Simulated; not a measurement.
TiSe: the effect of functional

Crystal: TiSe.

```xyz
4
Lattice="3.5826 0.0000 0.0000 -1.7913 3.1026 0.0000 0.0000 0.0000 6.2612" Properties=species:S:1:pos:R:3 pbc="T T T"
Se    1.7913    1.0342    4.6959
Se    0.0000    2.0684    1.5653
Ti    0.0000    0.0000    3.1306
Ti    0.0000    0.0000    0.0000
```

The cell isn't the ideal one: volume scaled by 1.02.

Alike in all runs:

* Program: an electronic-structure code
* Task: single point
* Potentials or basis: all-electron LAPW, scalar-relativistic
* Cutoff: 242 eV (chosen from the basis error)
* Basis error allowed: 0.002 eV/atom
* k mesh: 9 × 9 × 5
* Occupations: fermi-dirac, width 0.05 eV
* Spin: no spin polarisation

```tsv
functional	pressure (GPa)
LDA	-6.1
PBEsol	-2.9
r2SCAN	?
```

What does the run with functional r2SCAN give?

Pressure 1.2 GPa.

Time and hardware: 3 timed runs behind this (inputs of 4 atoms) took 12 to 14 s of wall time each, on 2 threads of Arm Neoverse V1 or Arm Neoverse V2. The hosts were shared, so the times are rough. The program was a development build.
